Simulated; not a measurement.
Co:

```
CELL_PARAMETERS angstrom
2.47056 0.00000 0.00000
-1.23528 2.13957 0.00000
0.00000 0.00000 8.08823
ATOMIC_POSITIONS crystal
Co 0.66667 0.33333 0.75000
Co 0.00000 0.00000 0.50000
Co 0.33333 0.66667 0.25000
Co 0.00000 0.00000 0.00000
```

| Quantity | Value |
| --- | --- |
| Program | unnamed code |
| Task | relaxation of cell and atoms |
| Functional | exchange-only PBE |
| Potentials or basis | built-in PAW |
| Cutoff | 420 eV (not typed: the program's choice for these potentials) |
| k mesh | 12 × 12 × 4 |
| Occupations | fermi-dirac, width 0.05 eV |
| Spin | collinear spin, ferromagnetic start |
| Starting moments | [2.0, 2.0, 2.0, 2.0] μB |

At the start: volume 10.69 Å³/atom.

Task: How do energy, volume and symmetry change on relaxing?

Result: It ends after 9 steps and the volume is 12.55 Å³/atom (+17.4 %); space group P6_3/mmc (No. 194, to 0.05 Å); moment 7.02 μB per cell.

Step by step:
```
step  energy change (eV)  largest force (eV/Å)  volume (Å³)
   1              0.0000                0.0000        42.75
   2             -0.4919                0.0000        46.19
   3             -0.6277                0.0000        49.05
   4             -0.6308                0.0000        49.67
   5             -0.6308                0.0000        49.63
   6             -0.6639                0.0000        49.63
   7             -0.6662                0.0000        50.12
   8             -0.6661                0.0000        50.21
   9             -0.6668                0.0000        50.21
```

Final structure:
```
Co
1.0
     2.61150    0.00000    0.00000
    -1.30575    2.26162    0.00000
     0.00000    0.00000    8.50090
Co
4
Direct
  0.66667 0.33333 0.75000
  0.00000 0.00000 0.50000
  0.33333 0.66667 0.25000
  0.00000 0.00000 0.00000
```

Caveat: the volume moved by over 15 %; the plane-wave basis is chosen anew once the cell has moved, so the energies of steps on either side of that aren't comparable; the PAW data sets come from PBE, with cores solved anew for the run's functional, which leaves a small shift of forces and pressure.

Timing: the run behind this (4 atoms in its input) needed 3.1 min of wall time on 2 threads of Intel Xeon at 2.5 GHz (Skylake/Cascade Lake), with a peak memory of 0.51 GiB. Command: `dft run input.yaml --threads 2 --pin off --max-ram 5120MiB --backend cpu --events-out ev --progress --plain --runs-dir out`. The host was shared, and the program was a development build.
